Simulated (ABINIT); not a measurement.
# PbO (Litharge) (P4/nmm) in ABINIT: a series of runs

One crystal, PbO (Litharge), is run at these levels: PBE, LDA; tasks: single point.

Everything below comes from runs of ABINIT 10.8.3 (patched build). Logs are shortened: lines on timing, memory, paths and dates and some standing lists are left out, and cuts for length are marked. The log counts tension as positive stress, the text compression.

**1. The crystal as given**

The structure is tetragonal, space group P4/nmm (No. 129). The conventional cell has a = 3.990 Å, b = 3.990 Å, c = 5.010 Å, α = 90.00°, β = 90.00°, γ = 90.00°. Pb (site symmetry 4mm) is surrounded by 4 O at 2.33 Å. Around O (site symmetry -4m2) lie 4 Pb at 2.33 Å.

**2. Single point, PBE**

The input, run.abi:

```
pp_dirpath "./"
pseudos "Pb.upf, O.upf"

acell 3*1.0
rprim
     7.5400072373     0.0000000000     0.0000000000
     0.0000000000     7.5400072373     0.0000000000
     0.0000000000     0.0000000000     9.4675278844
ntypat 2
znucl 82 8
natom 4
typat 1 1 2 2
xred
     0.5000000000     0.0000000000     0.7600000000
     0.0000000000     0.5000000000     0.2400000000
     0.5000000000     0.5000000000     0.0000000000
     0.0000000000     0.0000000000     0.0000000000

ecut 35.0

kptopt 1
ngkpt 5 5 4
nshiftk 1
shiftk 0.0 0.0 0.0

ixc 11

nband 24
occopt 3
tsmear 0.05 eV

nstep 100
tolvrs 1.0e-10

iomode 3
prtwf 0
prtden 0
prteig 0
prtebands 0
enunit 2
```

Potentials or basis: PseudoDojo NC SR PBE v0.4.1 standard.

Launch:

```console
> abinit run.abi > log 2>&1
```

run.abo:

```text
.Version 10.8.3 of ABINIT
 Symmetries : space group P4/n m m (#129); Bravais tP (primitive tetrag.)
================================================================================
 Values of the parameters that define the memory need of the present run
     intxc =       0    ionmov =       0      iscf =       7    lmnmax =       6
     lnmax =       6     mgfft =      54  mpssoang =       3    mqgrid =    3001
     natom =       4  nloc_mem =       1    nspden =       1   nspinor =       1
    nsppol =       1      nsym =      16    n1xccc =    2501    ntypat =       2
    occopt =       3   xclevel =       2
       mpw =        5338          nfft =      109350          nkpt =          18
================================================================================
================================================================================

--------------------------------------------------------------------------------
------------- Echo of variables that govern the present computation ------------
--------------------------------------------------------------------------------
 -outvars: echo values of preprocessed input variables --------
            acell      1.0000000000E+00  1.0000000000E+00  1.0000000000E+00 Bohr
              amu      2.07200000E+02  1.59994000E+01
             ecut      3.50000000E+01 Hartree
           enunit           2
              ixc          11
         kptrlatt        5    0    0      0    5    0      0    0    4
          kptrlen      3.77000362E+01
            natom           4
            nband          24
            ngfft          45      45      54
             nkpt          18
            nstep         100
             nsym          16
           ntypat           2
           occopt           3
           prtden           0
        prtebands           0
           prteig           0
            prtwf           0
            rprim      7.5400072373E+00  0.0000000000E+00  0.0000000000E+00
                       0.0000000000E+00  7.5400072373E+00  0.0000000000E+00
                       0.0000000000E+00  0.0000000000E+00  9.4675278844E+00
          spgroup         129
           tolvrs      1.00000000E-10
           tsmear      1.83746611E-03 Hartree
            typat      1  1  2  2
           xangst      1.9949999987E+00  0.0000000000E+00  3.8075999974E+00
                       0.0000000000E+00  1.9949999987E+00  1.2023999992E+00
                       1.9949999987E+00  1.9949999987E+00  0.0000000000E+00
                       0.0000000000E+00  0.0000000000E+00  0.0000000000E+00
            xcart      3.7700036187E+00  0.0000000000E+00  7.1953211921E+00
[... 143 lines left out ...]
    1     -0.00000000000000     0.00000000000000    -0.00125209243541
    2     -0.00000000000000     0.00000000000000     0.00125209243541
    3     -0.00000000000000    -0.00000000000000    -0.00000000000000
    4     -0.00000000000000     0.00000000000000    -0.00000000000000
 frms,max,avg= 5.1116460E-04 1.2520924E-03   0.000E+00  0.000E+00  0.000E+00 h/b

 cartesian forces (eV/Angstrom) at end:
    1     -0.00000000000000     0.00000000000000    -0.06438518174394
    2     -0.00000000000000     0.00000000000000     0.06438518174394
    3     -0.00000000000000    -0.00000000000000    -0.00000000000000
    4     -0.00000000000000     0.00000000000000    -0.00000000000000
 frms,max,avg= 2.6285140E-02 6.4385182E-02   0.000E+00  0.000E+00  0.000E+00 e/A
 length scales=  1.000000000000  1.000000000000  1.000000000000 bohr
              =  0.529177210544  0.529177210544  0.529177210544 angstroms
 Fermi (or HOMO) energy (hartree) =   0.16407   Average Vxc (hartree)=  -0.37048
 Eigenvalues (hartree) for nkpt=  18  k points:
 kpt#   1, nband= 24, wtk=  0.01000, kpt=  0.0000  0.0000  0.0000 (reduced coord)
  -0.53396   -0.51570   -0.45324   -0.45324   -0.45125   -0.45001   -0.44750   -0.44547
  -0.44510   -0.44510   -0.44393   -0.39487   -0.12664   -0.11220   -0.01682   -0.01682
   0.07505    0.07840    0.07840    0.13526    0.22359    0.33834    0.33834    0.34179
      occupation numbers for kpt#   1
   2.00000    2.00000    2.00000    2.00000    2.00000    2.00000    2.00000    2.00000
   2.00000    2.00000    2.00000    2.00000    2.00000    2.00000    2.00000    2.00000
   2.00000    2.00000    2.00000    2.00000    0.00000    0.00000    0.00000    0.00000
 prteigrs : prtvol=0 or 1, do not print more k-points.

 Fermi (or HOMO) energy (eV) =   4.46459   Average Vxc (eV)= -10.08120
 Eigenvalues (   eV  ) for nkpt=  18  k points:
 kpt#   1, nband= 24, wtk=  0.01000, kpt=  0.0000  0.0000  0.0000 (reduced coord)
 -14.52967  -14.03303  -12.33339  -12.33339  -12.27924  -12.24529  -12.17705  -12.12199
 -12.11181  -12.11181  -12.07992  -10.74502   -3.44607   -3.05306   -0.45763   -0.45763
   2.04232    2.13335    2.13335    3.68055    6.08408    9.20658    9.20658    9.30045
 prteigrs : prtvol=0 or 1, do not print more k-points.

--- !EnergyTerms
iteration_state     : {dtset: 1, }
comment             : Components of total free energy in Hartree
kinetic             :  9.14288322323128E+01
hartree             :  4.06496944044772E+01
xc                  : -4.83823170965010E+01
Ewald energy        : -1.13569001609615E+02
psp_core            :  7.53745079725488E+00
local_psp           : -1.17433110691657E+02
non_local_psp       : -3.40661181629824E+01
internal            : -1.73834570126710E+02
'-kT*entropy'       : -3.78151501694922E-10
total_energy        : -1.73834570127088E+02
total_energy_eV     : -4.73027963063226E+03
band_energy         : -1.08765801742128E+01
...

 Cartesian components of stress tensor (hartree/bohr^3)
  sigma(1 1)= -1.12421873E-04  sigma(3 2)=  0.00000000E+00
  sigma(2 2)= -1.12421873E-04  sigma(3 1)=  0.00000000E+00
  sigma(3 3)= -6.35974883E-05  sigma(2 1)=  0.00000000E+00

-Cartesian components of stress tensor (GPa)         [Pressure=  2.8287E+00 GPa]
- sigma(1 1)= -3.30756570E+00  sigma(3 2)=  0.00000000E+00
- sigma(2 2)= -3.30756570E+00  sigma(3 1)=  0.00000000E+00
- sigma(3 3)= -1.87110270E+00  sigma(2 1)=  0.00000000E+00

== END DATASET(S) ==============================================================
================================================================================

 -outvars: echo values of variables after computation  --------
            acell      1.0000000000E+00  1.0000000000E+00  1.0000000000E+00 Bohr
           etotal     -1.7383457013E+02
            fcart     -0.0000000000E+00  3.9233760678E-32 -1.2520924354E-03
                      -0.0000000000E+00  3.9233760678E-32  1.2520924354E-03
                      -0.0000000000E+00 -1.1770128203E-31 -7.4990517416E-31
                      -0.0000000000E+00  3.9233760678E-32 -4.1661398564E-31
            rprim      7.5400072373E+00  0.0000000000E+00  0.0000000000E+00
                       0.0000000000E+00  7.5400072373E+00  0.0000000000E+00
                       0.0000000000E+00  0.0000000000E+00  9.4675278844E+00
           strten     -1.1242187317E-04 -1.1242187317E-04 -6.3597488262E-05
                       0.0000000000E+00  0.0000000000E+00  0.0000000000E+00
           xangst      1.9949999987E+00  0.0000000000E+00  3.8075999974E+00
                       0.0000000000E+00  1.9949999987E+00  1.2023999992E+00
                       1.9949999987E+00  1.9949999987E+00  0.0000000000E+00
                       0.0000000000E+00  0.0000000000E+00  0.0000000000E+00
             xred      5.0000000000E-01  0.0000000000E+00  7.6000000000E-01
                       0.0000000000E+00  5.0000000000E-01  2.4000000000E-01
                       5.0000000000E-01  5.0000000000E-01  0.0000000000E+00
                       0.0000000000E+00  0.0000000000E+00  0.0000000000E+00
 Calculation completed.
```

Wall time 1.8 min (1 thread of Arm Neoverse V1, shared host); peak memory 0.12 GiB.

What came out:

```
Free energy                                           : -4730.2796 eV
Largest force                                         : 0.064 eV/Å
Band gap on the k mesh                                : 1.61 eV, indirect (least direct gap 2.40 eV)
Valence electrons inside the program's atomic spheres : Pb 10.05; O 6.12, 6.11
```

Forces on the atoms (eV/Å):
```
Pb   0.000  0.000 -0.064
Pb   0.000  0.000  0.064
O    0.000  0.000  0.000
O    0.000  0.000  0.000
```

Caveat: the cutoff is too short for stress, so the log's stress isn't used; spin-orbit coupling is left out, which as a rule narrows the gap of such compounds by several tenths of an eV; an odd mesh through Γ misses points on the zone boundary, where band edges often lie. A hybrid or GW would open this gap; PBE tends to underestimate it.

**3. Single point, LDA**

The input, run.abi:

```
# Pseudopotentials
pp_dirpath "./"
pseudos "Pb.upf, O.upf"

# Structure
acell 3*1.0
rprim
     7.5400072373     0.0000000000     0.0000000000
     0.0000000000     7.5400072373     0.0000000000
     0.0000000000     0.0000000000     9.4675278844
ntypat 2
znucl 82 8
natom 4
typat 1 1 2 2
xcart
     3.7700036186     0.0000000000     7.1953211921
     0.0000000000     3.7700036186     2.2722066923
     3.7700036186     3.7700036186     0.0000000000
     0.0000000000     0.0000000000     0.0000000000

# Plane-wave basis
ecut 952.398519 eV

# k points
kptopt 1
ngkpt 5 5 4
nshiftk 1
shiftk 0.0 0.0 0.0

# Exchange and correlation
ixc 7

# Bands and occupations
nband 24
occopt 3
tsmear 0.05 eV

# SCF cycle
nstep 100
tolvrs 1.0e-10

# Output
iomode 3
prtwf 0
prteig 0
prtebands 0
enunit 2
prtden 1
prtvha 1
prtvclmb 1
prtpot 1
prtelf 1
```

Potentials or basis: PseudoDojo NC SR LDA v0.4.1 standard.

Launch:

```console
> mpirun --bind-to none -np 4 abinit run.abi > log 2>&1
```

Run time: 28 s. Hardware: 4 MPI ranks of Arm Neoverse V2, shared host; peak memory 0.32 GiB.

It converged, with:

| Property | Result |
| --- | --- |
| Free energy | -4722.1074 eV |
| Largest force | 0.551 eV/Å |
| Band gap on the k mesh | 1.59 eV, indirect (least direct gap 2.31 eV) |
| Valence electrons inside the program's atomic spheres | Pb 10.04; O 6.09, 6.08 |

Forces on the atoms (eV/Å):
```
Pb   0.000  0.000  0.551
Pb   0.000  0.000 -0.551
O    0.000  0.000  0.000
O    0.000  0.000  0.000
```

Levels at points of the mesh, in eV from the valence-band top:
| k point | band 18 | band 19 | band 20 | band 21 | band 22 | band 23 |
| --- | --- | --- | --- | --- | --- | --- |
| (0.00, 0.00, 0.00) | -1.52 | -1.52 | 0.00 | 2.35 | 5.48 | 5.51 |
| (0.00, 0.00, 0.50) | -1.55 | -1.55 | -0.89 | 1.89 | 3.88 | 3.88 |

Caveat: the cutoff is too short for stress, so the log's stress isn't used; spin-orbit coupling is left out, which as a rule narrows the gap of such compounds by several tenths of an eV; an odd mesh through Γ misses points on the zone boundary, where band edges often lie.
